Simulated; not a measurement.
BaFeO3 (space group Pm-3m) relaxed with several functionals (plane waves to 420 eV, scalar-relativistic PAW, no spin-orbit coupling, symmetry kept). The database cell has 12.99 Å³/atom; its temperature or method isn't stated, so the comparison with it is no error of the functional. Collinear spin.

```tsv
functional	conventional cell	V (Å³/atom)	against the database cell (%)	gap on mesh (eV)	largest moment (μB)
PBE	a = 3.947 Å, b = 3.947 Å, c = 3.947 Å, α = 90.00°, β = 90.00°, γ = 90.00°	12.30	-5.4	0.00	2.75
LDA	a = 3.842 Å, b = 3.842 Å, c = 3.842 Å, α = 90.00°, β = 90.00°, γ = 90.00°	11.34	-12.7	0.00	2.56
PBE+D3(BJ)	a = 3.921 Å, b = 3.921 Å, c = 3.921 Å, α = 90.00°, β = 90.00°, γ = 90.00°	12.06	-7.2	0.00	2.72
```

 The cell holds one magnetic atom, so it can only be ferromagnetic; an antiferromagnetic order may lie lower.

Symmetry holds off the tilts and polar distortions that many cubic perovskites undergo.

Cost: 3 runs of about 5 core-minutes in all, on Arm Neoverse V2 (shared hosts).